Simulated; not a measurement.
The system is Ta2O5.

```
CELL_PARAMETERS angstrom
-2.65173 2.65173 4.79352
2.65173 -2.65173 4.79352
2.65173 2.65173 -4.79352
ATOMIC_POSITIONS crystal
Ta 0.80191 0.80191 0.00000
Ta 0.19809 0.19809 0.00000
O 0.50000 0.50000 0.50000
O 0.00000 0.00000 0.50000
O 0.00000 0.50000 0.00000
O 0.50000 0.00000 0.00000
O 0.00000 0.00000 0.00000
```

The cell comes from a database or a generator and needn't be the stable form of this composition.

* Program: an electronic-structure code
* Task: relaxation of cell and atoms
* Functional: r2SCAN
* Potentials or basis: built-in PAW
* Cutoff: 500 eV (not typed: the program's choice for these potentials)
* k mesh: 7 × 7 × 7
* Occupations: fermi-dirac, width 0.05 eV
* Spin: no spin polarisation

At the start: volume 19.26 Å³/atom.

How do energy, volume and symmetry change on relaxing?

It ends after 5 steps and the volume is 18.78 Å³/atom (-2.5 %); space group I4/mmm (No. 139, to 0.05 Å).

The path:
| step | energy change (eV) | largest force (eV/Å) | volume (Å³) |
| --- | --- | --- | --- |
| 1 | 0.0000 | 0.0461 | 134.83 |
| 2 | -0.0499 | 0.0691 | 131.03 |
| 3 | -0.0506 | 0.0172 | 131.48 |
| 4 | -0.0506 | 0.0044 | 131.49 |
| 5 | -0.0494 | 0.0046 | 131.49 |

Final structure:
```
Ta O
1.0
    -2.62356    2.62356    4.77571
     2.62356   -2.62356    4.77571
     2.62356    2.62356   -4.77571
Ta O
2 5
Cartesian
  0.0000 0.0000 7.6674
  0.0000 0.0000 1.8840
  1.3118 1.3118 2.3879
  1.3118 1.3118 -2.3879
  1.3118 -1.3118 2.3879
  -1.3118 1.3118 2.3879
  0.0000 0.0000 0.0000
```

Caveat: the plane-wave basis is chosen anew once the cell has moved, so the energies of steps on either side of that aren't comparable; the PAW data sets come from PBE, with cores solved anew for the run's functional, which leaves a small shift of forces and pressure.

The r2SCAN cell relaxation behind this (7 atoms in its input) took 29 s of wall time on 4 threads of Arm Neoverse V2, with a peak memory of 0.94 GiB. Command: `dft run input.yaml --threads 4 --pin off --max-ram 11264MiB --backend cpu --events-out ev --progress --plain --runs-dir out`. The host was shared, and the program was a development build.
